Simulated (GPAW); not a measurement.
**SnSb in GPAW: convergence with basis set**

SnSb:

```
Sb Sn
1.0
     3.09985    0.00000    0.00000
     0.00000    3.09985    0.00000
     0.00000    0.00000    6.06216
Sb Sn
1 1
Direct
  0.00000 0.00000 0.50000
  0.00000 0.00000 0.00000
```

Measurements of this composition are mostly on another form, of space group No. 166.

| Item | Value |
| --- | --- |
| Program | GPAW 26.7.0 |
| Task | convergence study |
| Functional | PBE |
| Potentials or basis | GPAW PAW data sets (gpaw-data 1.2.1) |
| Basis | lcao:sz(dzp) |
| Grid spacing | 0.16 Å |
| k mesh | 7 × 7 × 4 |
| Occupations | fermi-dirac, width 0.05 eV |
| Spin | no spin polarisation |

These are the settings of the first run; the series varies basis set, with any setting tied to it.

Hardware: 1 thread of Arm Neoverse V1, with other jobs on the host.

```csv
basis set,"energy less the tightest run, at zero smearing (meV/atom)",SCF cycles,CPU time (s),peak memory (GiB)
lcao:sz(dzp),1155.34,8,25,0.21
lcao:szp(dzp),579.18,9,91,0.23
lcao:dz(dzp),741.69,9,38,0.22
lcao:dzp,374.54,9,110,0.24
fd,-10.61,14,120,0.46
pw,0.00,9,31,0.17
```

Not settled before the last step: the energy (to 1 meV/atom). The tightest run that finished is the yardstick and may itself not be fully converged.

Spin-orbit coupling is left out, which matters for the levels of Sb.
